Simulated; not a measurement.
Wanted: the native input for a run.

- Task: band structure
- Functional: PBEsol
- Potentials or basis: built-in PAW
- Cutoff: 420 eV (not typed: the program's choice for these potentials)
- k mesh: 9 × 9 × 9
- Occupations: fermi-dirac, width 0.05 eV
- Spin: spin-orbit coupling, no magnetisation
- Path: [["G", "X", "Y", "S", "G", "Z", "S1", "N", "P", "Y1", "Z"], ["X", "P"]]
- Points for each segment of the path: 14

The system is Hf3Ge.

```
CELL_PARAMETERS angstrom
-2.09397 2.09397 4.63807
2.09397 -2.09397 4.63807
2.09397 2.09397 -4.63807
ATOMIC_POSITIONS crystal
Hf 0.50000 0.50000 0.00000
Hf 0.25000 0.75000 0.50000
Hf 0.75000 0.25000 0.50000
Ge 0.00000 0.00000 0.00000
```

The cell comes from a database or a generator and needn't be the stable form of this composition.

The input as run:

input.yaml

```yaml
crystal:
  lattice:
    - [-2.093974, 2.093974, 4.63807]
    - [2.093974, -2.093974, 4.63807]
    - [2.093974, 2.093974, -4.63807]
  atoms:
    - { symbol: Hf, position: [0.5, 0.5, 0.0] }
    - { symbol: Hf, position: [0.25, 0.75, 0.5] }
    - { symbol: Hf, position: [0.75, 0.25, 0.5] }
    - { symbol: Ge, position: [0.0, 0.0, 0.0] }
hamiltonian:
  xc: pbesol
  pseudopotentials: { kind: paw_fr }
magnetization:
  noncollinear: true
  spin_orbit: true
kpoints:
  mp_grid: { grid: [9, 9, 9] }
  band_path:
    path:
      - [[0.0, 0.0, 0.0], [0.0, 0.0, 0.5], [-0.1019149689, 0.1019149689, 0.5], [-0.3009574845, 0.3009574845, 0.3009574845], [0.0, 0.0, 0.0], [0.5, 0.5, -0.5], [0.3009574845, 0.6990425155, -0.3009574845], [0.0, 0.5, 0.0], [0.25, 0.25, 0.25], [0.5, 0.5, -0.1019149689], [0.5, 0.5, -0.5]]
      - [[0.0, 0.0, 0.5], [0.25, 0.25, 0.25]]
    npoints: 14
scf:
  occupations: { method: fermi_dirac, width: 0.05 }
  n_extra_bands: 10
output:
  forces: true
  stress: true
  eigenvalues: true
  fatbands: false
```

Potentials or basis: built-in PAW.

Command:

```sh
$ dft run input.yaml --threads 2 --pin off --max-ram 5632MiB --backend cpu --events-out ev --progress --plain --runs-dir out
```

It gave:

```
Pressure               : -4.9 GPa
Band gap on the k mesh : none (metal or under the smearing width)
```

Caveat: the PAW data sets come from PBE, with cores solved anew for the run's functional, which leaves a small shift of forces and pressure.

It took 4.4 min on 2 threads of Arm Neoverse V1, on a shared host, peak memory 1.4 GiB.
